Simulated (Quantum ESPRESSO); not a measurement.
# Ni3Se2 (R32) in Quantum ESPRESSO: reference runs, part 2 of 2

Quantum ESPRESSO 7.5. The steps go on from the part before.

**3. Single point, PBE, collinear spin, ferromagnetic start (atoms moved at random, drawn with an rms of 0.05 Å)**

File pw.in:

```
&CONTROL
  calculation = 'scf'
  prefix = 'pwscf'
  outdir = './tmp'
  pseudo_dir = './pseudo'
  tprnfor = .true.
  tstress = .true.
  disk_io = 'nowf'
/
&SYSTEM
  ibrav = 0
  nat = 5
  ntyp = 2
  ecutwfc = 55
  ecutrho = 440
  nbnd = 47
  occupations = 'smearing'
  smearing = 'fd'
  degauss = 0.00367493
  nspin = 2
  starting_magnetization(1) = 0
  starting_magnetization(2) = 0.0556
/
&ELECTRONS
  conv_thr = 1d-09
  electron_maxstep = 120
  mixing_beta = 0.3
/
ATOMIC_SPECIES
Se    78.9710 Se_pbe_v1.uspp.F.UPF
Ni    58.6934 ni_pbe_v1.4.uspp.F.UPF
CELL_PARAMETERS angstrom
   3.0150907970    1.7407634833    2.4200351199
  -3.0150907970    1.7407634833    2.4200351199
   0.0000000000   -3.4815269665    2.4200351199
ATOMIC_POSITIONS crystal
Se     0.7426120000    0.7464740000    0.7616020000
Se     0.2536350000    0.2459340000    0.2441160000
Ni     0.2539730000    0.7484160000    0.4979120000
Ni     0.7384200000    0.4920380000    0.2419370000
Ni     0.5018260000    0.2556990000    0.7514430000
K_POINTS automatic
6 6 6 0 0 0
```

Potentials or basis: SSSP 1.3 efficiency PBE.

On the command line:

```console
$ OMP_NUM_THREADS=1 mpirun -n 2 pw.x -nk 2 -in pw.in > pw.out
```

pw.out:

```text
This program is part of the open-source Quantum ESPRESSO suite
     for quantum simulation of materials; please cite
         "P. Giannozzi et al., J. Phys.:Condens. Matter 21 395502 (2009);
         "P. Giannozzi et al., J. Phys.:Condens. Matter 29 465901 (2017);
         "P. Giannozzi et al., J. Chem. Phys. 152 154105 (2020);
     in publications or presentations arising from this work. More details at

     K-points division:     npool     =       2
     Subspace diagonalization in iterative solution of the eigenvalue problem:
     a serial algorithm will be used

     G-vector sticks info
     --------------------
     sticks:   dense  smooth     PW     G-vecs:    dense   smooth      PW
     Sum        2239    1117    337                80107    28263    4625

     Using Slab Decomposition

     bravais-lattice index     =            0
     lattice parameter (alat)  =       8.0124  a.u.
     unit-cell volume          =     514.2919 (a.u.)^3
     number of atoms/cell      =            5
     number of atomic types    =            2
     number of electrons       =        66.00
     number of Kohn-Sham states=           47
     kinetic-energy cutoff     =      55.0000  Ry
     charge density cutoff     =     440.0000  Ry
     scf convergence threshold =      1.0E-09
     mixing beta               =       0.3000
     number of iterations used =            8  plain     mixing
     Exchange-correlation=  SLA  PW   PBX  PBC
                           (   1   4   3   4   0   0   0)

     celldm(1)=   8.012439  celldm(2)=   0.000000  celldm(3)=   0.000000
     celldm(4)=   0.000000  celldm(5)=   0.000000  celldm(6)=   0.000000

     crystal axes: (cart. coord. in units of alat)
               a(1) = (   0.711106   0.410557   0.570763 )
               a(2) = (  -0.711106   0.410557   0.570763 )
               a(3) = (   0.000000  -0.821115   0.570763 )

     reciprocal axes: (cart. coord. in units 2 pi/alat)
               b(1) = (  0.703130  0.405952  0.584014 )
               b(2) = ( -0.703130  0.405952  0.584014 )
               b(3) = (  0.000000 -0.811904  0.584014 )

     PseudoPot. # 1 for Se read from file:
     Se_pbe_v1.uspp.F.UPF
     Pseudo is Ultrasoft + core correction, Zval =  6.0
     Generated by new atomic code, or converted to UPF format
     Using radial grid of  877 points,  6 beta functions with:
                l(1) =   0
[... 31 lines left out ...]
     No symmetry found

   Cartesian axes

     site n.     atom                  positions (alat units)
         1        Se     tau(   1) = (  -0.0027463  -0.0140074   1.2846094  )
         2        Se     tau(   2) = (   0.0054762   0.0046545   0.4244679  )
         3        Ni     tau(   3) = (  -0.3516015   0.0026953   0.8563163  )
         4        Ni     tau(   4) = (   0.1752038   0.3065156   0.8403886  )
         5        Ni     tau(   5) = (   0.1750225  -0.3060135   0.8612631  )

     number of k points=   112  Fermi-Dirac smearing, width (Ry)=  0.0037

     Number of k-points >= 100: set verbosity='high' to print them.

     Dense  grid:    80107 G-vectors     FFT dimensions: (  54,  54,  54)

     Smooth grid:    28263 G-vectors     FFT dimensions: (  40,  40,  40)

     Check: negative core charge=   -0.000006
     Generating pointlists ...
     new r_m :   0.2233 (alat units)  1.7888 (a.u.) for type    1
     new r_m :   0.2233 (alat units)  1.7888 (a.u.) for type    2

     Initial potential from superposition of free atoms

     starting charge      59.9999, renormalised to      66.0000
     Starting wfcs are   47 randomized atomic wfcs

     Self-consistent Calculation

     iteration #  1     ecut=    55.00 Ry     beta= 0.30
     Davidson diagonalization with overlap
     ethr =  1.00E-02,  avg # of iterations =  6.3

     total energy              =   -1072.89522487 Ry
     estimated scf accuracy    <     145.10226374 Ry
[... 101 lines left out ...]
     total magnetization       =     0.04 Bohr mag/cell
     absolute magnetization    =     0.08 Bohr mag/cell

     iteration # 12     ecut=    55.00 Ry     beta= 0.30
     Davidson diagonalization with overlap
     c_bands:  1 eigenvalues not converged
     ethr =  1.48E-06,  avg # of iterations =  3.2

     total energy              =   -1117.13153650 Ry
     estimated scf accuracy    <       0.00050542 Ry

     total magnetization       =     0.01 Bohr mag/cell
     absolute magnetization    =     0.03 Bohr mag/cell
[... 81 lines left out ...]
     iteration # 21     ecut=    55.00 Ry     beta= 0.30
     Davidson diagonalization with overlap
     ethr =  1.63E-12,  avg # of iterations =  3.7

     Magnetic moment per site  (integrated on atomic sphere of radius R)
     atom   1 (R=0.223)  charge=  3.1546  magn= -0.0000
     atom   2 (R=0.223)  charge=  3.1582  magn= -0.0000
     atom   3 (R=0.223)  charge= 16.2979  magn=  0.0000
     atom   4 (R=0.223)  charge= 16.3174  magn= -0.0000
     atom   5 (R=0.223)  charge= 16.3221  magn= -0.0000

     End of self-consistent calculation

     Number of k-points >= 100: set verbosity='high' to print the bands.

     the Fermi energy is    12.1933 ev

!    total energy              =   -1117.13161333 Ry
     estimated scf accuracy    <          7.7E-10 Ry
     smearing contrib. (-TS)   =      -0.00106300 Ry
     internal energy E=F+TS    =   -1117.13055032 Ry

     The total energy is F=E-TS. E is the sum of the following terms:
     one-electron contribution =    -843.47850737 Ry
     hartree contribution      =     453.90375572 Ry
     xc contribution           =    -166.42718391 Ry
     ewald contribution        =    -561.12861476 Ry

     total magnetization       =    -0.00 Bohr mag/cell
     absolute magnetization    =     0.00 Bohr mag/cell

     convergence has been achieved in  21 iterations

     Forces acting on atoms (cartesian axes, Ry/au):

     atom    1 type  1   force =     0.00386442    0.03201924    0.01990887
     atom    2 type  1   force =    -0.01266148   -0.01937962   -0.02427419
     atom    3 type  2   force =    -0.01502804   -0.00753168   -0.00799243
     atom    4 type  2   force =     0.01424504   -0.00336651    0.03423487
     atom    5 type  2   force =     0.00958006   -0.00174144   -0.02187712

     Total force =     0.069770     Total SCF correction =     0.000055

     Computing stress (Cartesian axis) and pressure

          total   stress  (Ry/bohr**3)                   (kbar)     P=       23.17
   0.00003068  -0.00005141   0.00000856            4.51       -7.56        1.26
  -0.00005141   0.00020006   0.00002746           -7.56       29.43        4.04
   0.00000856   0.00002746   0.00024180            1.26        4.04       35.57

=------------------------------------------------------------------------------=
   JOB DONE.
=------------------------------------------------------------------------------=
```

It took 7.8 min on 2 MPI ranks of Intel Xeon 6975P-C (Granite Rapids), shared host; peak memory 1 GiB.

Results:

* Free energy: -15199.3499 eV
* Pressure: 2.3 GPa
* Largest force: 0.974 eV/Å
* Band gap on the k mesh: none (metal or under the smearing width)
* Net moment: 0.00 μB per cell
* Absolute moment: 0.00 μB per cell
* Valence electrons inside the program's atomic spheres: Se 3.15, 3.16; Ni 16.30, 16.32

Forces in eV/Å, atoms in the order of the input:
```
Se   0.099  0.823  0.512
Se  -0.326 -0.498 -0.624
Ni  -0.386 -0.194 -0.205
Ni   0.366 -0.087  0.880
Ni   0.246 -0.045 -0.562
```

Stress tensor (GPa, compression positive):
```
 0.45 -0.76  0.13
-0.76  2.94  0.40
 0.13  0.40  3.56
```

Caveat: the cell's inner coordinates are idealised or old, which leaves forces on the atoms.
